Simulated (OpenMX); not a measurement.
**TiS2 under changes of volume**

One of the cells (19.139 Å³/atom); the others are scaled copies at fixed shape and fractional positions:

```
CELL_PARAMETERS angstrom
3.41200 0.00000 0.00000
-1.70600 2.95488 0.00000
0.00000 0.00000 5.69500
ATOMIC_POSITIONS crystal
Ti 0.00000 0.00000 0.00000
S 0.66667 0.33333 0.75000
S 0.33333 0.66667 0.25000
```

| Quantity | Value |
| --- | --- |
| Program | OpenMX 3.8.5 |
| Functional | PBE |
| Potentials or basis | OpenMX 2013 PBE set, Ti7.0-s2p2d1, S7.0-s2p2d1, fixed grid of 36 × 36 × 70 points |
| k mesh | 9 × 9 × 5 |
| Occupations | fermi-dirac, width 0.05 eV |
| Spin | no spin polarisation |

```tsv
volume (Å³/atom)	energy over the lowest point (meV/atom)	largest force (eV/Å)
17.991	?	?
18.374	10.30	0.640
18.756	2.48	0.383
19.139	0.00	0.143
19.522	2.27	0.080
19.905	8.92	0.286
20.287	19.45	0.479
```

Task: What does the run at 17.991 Å³/atom give?

Result: Energy over the lowest point 23.96 meV/atom; largest force 0.919 eV/Å.

Worked out: A Birch-Murnaghan fit of order 3 (a polynomial in V^(-2/3)) to the other rows has its minimum at 19.14 Å³/atom with B0 = V·E''(V) = 100 GPa and B' = 4.1 at fixed shape and positions, which overstates the stiffness. It gives 24.01 meV/atom at 17.991 Å³/atom, against the run's 23.96.

Energies are extrapolated to zero smearing.

Caveats: the transition metal has a single d function, too few for pressures, volumes and moments; the basis of atomic orbitals isn't converged, which shifts pressures, moduli and gaps; this functional lacks dispersion, which binds the layers, so the pressure and a relaxed spacing across them are unreliable (some runs).

Run times: 7 timed runs behind this (PBE single point; inputs of 3 atoms) needed 56 to 63 s of wall time each (median 60 s), on one thread of Arm Neoverse V2. Launch command: `openmx TiS2.dat -nt 1 > TiS2.std`. The hosts were shared, so the times are rough.
